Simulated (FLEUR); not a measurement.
Runs of FLEUR MaX-R8.1 (later development tree) on NiO2. It takes space group P-3m1 (No. 164, trigonal). Conventional cell: a = 2.799 Å, b = 2.799 Å, c = 4.618 Å, α = 90.00°, β = 90.00°, γ = 120.00°. Ni (site symmetry -3m) is surrounded by 6 O at 1.88 Å. Around O (site symmetry 3m) lie 3 Ni at 1.88 Å. The cell comes from a database or a generator and needn't be the stable form of this composition.

```csv
task,level,spin,gmax,muffin-tin radii,max iterations,mixing factor,mixer,kmax,gap on the mesh (eV),moment (μB),V0 of scaled cells (Å³/atom),B0 (GPa)
equation of state,LDA,"collinear, program default start",16.9 1/bohr,"Ni 1.8, O 1.38 bohr",-,-,-,5.44 1/bohr,-,-,(a),(b)
single point,PBEsol,"collinear, ferromagnetic start",16.9 1/bohr,"Ni 1.8, O 1.38 bohr",60,0.05,Anderson,5.44 1/bohr,0.89,0.00,-,-
band structure,PBEsol,"collinear, ferromagnetic start",16.3 1/bohr,"Ni 1.86, O 1.42 bohr",60,0.05,Anderson,5.27 1/bohr,0.89,0.00,-,-
equation of state,PBEsol,"collinear, program default start",16.9 1/bohr,"Ni 1.8, O 1.38 bohr",-,-,-,5.44 1/bohr,-,-,10.20,204
band structure,LDA,"collinear, ferromagnetic start",16.3 1/bohr,"Ni 1.86, O 1.42 bohr",60,0.05,Anderson,5.27 1/bohr,0.82,0.00,-,-
```

Alike in all rows: potentials or basis all-electron, FLAPW; cell as given; k mesh 11 × 11 × 6; smearing fermi-dirac 0.05 eV.

Problem. Estimate the missing entries.

Solution. (a) 9.87; (b) 225.

Caveats: the cell was scaled at fixed shape and fractional positions, which overstates the stiffness of a crystal with free parameters, most of all of layers and chains (some runs); an odd mesh through Γ misses points on the zone boundary, where band edges often lie (some runs).

Wall times with 3 atoms in the input, where recorded: LDA band structure, 7.4 min on one thread of Arm Neoverse V2; PBEsol band structure, 8.4 min on one thread of Arm Neoverse V1; PBEsol single point, 14 min on one thread of Arm Neoverse V1. Launch command of the longest: `inpgen -f crystal.txt -profile fastHighL; fleur_MPI`. The times give a sense of scale, and aren't a controlled comparison. The hosts were shared with other jobs.
